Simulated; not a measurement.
Wanted: the native input for a run.

```
Task                : single point
Functional          : PBE
Potentials or basis : built-in PAW
Cutoff              : 420 eV (not typed: the program's choice for these potentials)
k mesh              : 10 × 10 × 10
Occupations         : fermi-dirac, width 0.05 eV
Spin                : collinear spin, program default start
Fixed moment        : 0 μB
```

Fe4C:

```
Fe C
1.0
    -3.04482    3.04482    1.23551
     3.04482   -3.04482    1.23551
     3.04482    3.04482   -1.23551
Fe C
4 1
Direct
  0.57428 0.76340 0.33768
  0.42572 0.23660 0.66232
  0.76340 0.42572 0.18912
  0.23660 0.57428 0.81088
  0.00000 0.00000 0.00000
```

The cell comes from a database or a generator and needn't be the stable form of this composition.

These files were run (other wordings do the same):

input.yaml

```yaml
crystal:
  lattice:
    - [-3.044824, 3.044824, 1.235511]
    - [3.044824, -3.044824, 1.235511]
    - [3.044824, 3.044824, -1.235511]
  atoms:
    - { symbol: Fe, position: [0.574282, 0.763402, 0.337684] }
    - { symbol: Fe, position: [0.425718, 0.236598, 0.662316] }
    - { symbol: Fe, position: [0.763402, 0.425718, 0.18912] }
    - { symbol: Fe, position: [0.236598, 0.574282, 0.81088] }
    - { symbol: C, position: [0.0, 0.0, 0.0] }
hamiltonian:
  xc: pbe
  pseudopotentials: { kind: paw }
magnetization:
  spin_polarized: true
  initial_magnetization: 0.0
  spin_locking: { lock_magnetization: hard }
kpoints:
  mp_grid: { grid: [10, 10, 10] }
scf:
  occupations: { method: fermi_dirac, width: 0.05 }
  lower_state_search: "off"
output:
  forces: true
  stress: true
  eigenvalues: true
```

Potentials or basis: built-in PAW.

Command:

```bash
$ dft run input.yaml --threads 2 --pin off --max-ram 5632MiB --backend cpu --events-out ev --progress --plain --runs-dir out
```

Results of the run:

- Pressure: -2.5 GPa
- Largest force: 0.098 eV/Å
- Net moment: 0.00 μB per cell
- Absolute moment: 0.00 μB per cell

Caveat: the total moment is fixed, so each spin has its own Fermi level; the thresholds are loose for stress.

Wall time 8.1 s on 2 threads of Arm Neoverse V2, with other jobs on the host, peak memory 0.54 GiB.
